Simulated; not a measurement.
K₂La₂Ti₃O₁₀ (I4/mmm) from a database of computed structures, relaxed with r2SCAN. The symmetry is I4/mmm (No. 139, tetragonal); a = 3.881 Å, c = 29.707 Å in the conventional setting, 13.16 Å³ an atom. K has 9 O at 2.75–3.08 Å; La has 12 O at 2.55–2.88 Å; Ti has 6 O at 1.74–2.27 Å; Ti has 6 O at 1.91–1.94 Å; O has 1 Ti at 1.74 Å and 5 K at 2.75–2.76 Å; O has 2 Ti at 1.98 Å and 2 La at 2.55 Å and 2 K at 3.08 Å; O has 2 Ti at 1.91–2.27 Å and 4 La at 2.75 Å; O has 2 Ti at 1.94 Å and 4 La at 2.88 Å.

```xyz
17
Lattice="-1.9407 1.9407 14.8535 1.9407 -1.9407 14.8535 1.9407 1.9407 -14.8535" Properties=species:S:1:pos:R:3 pbc="T T T"
K     0.0000    0.0000    8.6798
K     0.0000    0.0000   21.0271
La    0.0000    0.0000   12.7199
La    0.0000    0.0000   16.9871
Ti    0.0000    0.0000    4.1845
Ti    0.0000    0.0000   25.5225
Ti    0.0000    0.0000    0.0000
O     0.0000    0.0000   23.7814
O     0.0000    0.0000    5.9256
O     1.9407    0.0000   11.0661
O     0.0000    1.9407   11.0661
O     0.0000    1.9407    3.7873
O     1.9407    0.0000    3.7873
O     0.0000    0.0000   27.7922
O     1.9407    0.0000    0.0000
O     0.0000    1.9407    0.0000
O     0.0000    0.0000    1.9148
```

The questions ask for values computed with a plane-wave code on this geometry. No magnetic order and no zero-point or thermal motion.

Given (10×10×10 mesh): The r2SCAN gap is indirect, 2.51 eV (X to Γ), below the direct gap of 2.67 eV at Γ.

Problem. Estimate the gap with PBE+SOC on 10×10×10.

Solution. With PBE+SOC the valence top lies at X and the conduction bottom at Γ, 2.14 eV higher; the smallest vertical gap, at Γ, is 2.25 eV. The gap differs by -0.37 eV from r2SCAN's.

Problem. How does the gap change from r2SCAN to HSE06 (6×6×6)?

Solution. HSE06 gives an indirect gap of 3.58 eV, from X to Γ; the least direct gap is 3.76 eV at Γ. The gap differs by +1.07 eV from r2SCAN's.

Problem. What do these levels agree on?

Solution. Among these functionals the gap stays indirect.

Only the levels marked +SOC include spin-orbit coupling.

PBE's own run along the path (2.14 eV) came before the search for the edges and missed one, so it isn't listed.

Timing: 7 timed runs behind this (inputs of 17 atoms) took 30 s to 15 min of wall time each (median 45 s), on one NVIDIA H100 GPU, with 2 threads of AMD EPYC 7R13 (Zen 3). Of these: r2SCAN single point, 30 s; PBE band structure, 32 s; PBE relaxation, 45 s; r2SCAN relaxation, 73 s; HSE06 single point, 14 min. The times give a sense of scale, and aren't a controlled comparison. The hosts were shared, so the times are rough. The program was a development build.
